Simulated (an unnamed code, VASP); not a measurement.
# Two plane-wave programs on CsH

```
Cs H
1.0
     0.00000    3.22995    3.22995
     3.22995    0.00000    3.22995
     3.22995    3.22995    0.00000
Cs H
1 1
Direct
  0.00000 0.00000 0.00000
  0.50000 0.50000 0.50000
```

Change from the starting cell: volume scaled by 1.04.

Alike in both runs: task single point; functional PBE; k mesh 7 × 7 × 7; occupations fermi-dirac, width 0.05 eV; no spin polarisation.

|  | VASP | unnamed code |
| --- | --- | --- |
| version | VASP 6.6.1 | unnamed code |
| potentials or method | VASP PAW PBE potentials, release 64 (Cs_sv, H) | unnamed-code PAW |
| plane-wave cutoff (eV) | 520 | 420 |
| valence electrons in the cell | 10 | 10 |

```csv
,VASP,unnamed code,unnamed code less VASP
gap on the k mesh at the Fermi level (eV),2.59,2.60,+0.011
least direct gap on the mesh (eV),2.59,2.60,+0.011
pressure (GPa),-0.1,-0.1,-0.01
```

Caveats: spin-orbit coupling is left out, which moves the levels of the heavy elements; an odd mesh through Γ misses points on the zone boundary, where band edges often lie (VASP); odd divisions of the mesh miss points on the zone boundary, where band edges often lie, so the gap on the mesh can be too wide (unnamed code).

Cost of the runs:

- unnamed code: 0.77 s of wall time on 2 threads of an Arm Neoverse V1, started by `dft run input.yaml --threads 2 --pin off --max-ram 5120MiB --backend cpu --events-out ev --progress --plain --runs-dir out`.

Each time is that of a single run on a host shared with other jobs, which can slow it. A time includes anything else that the run computed. The unnamed code was a development build. These times show the scale of the cost.
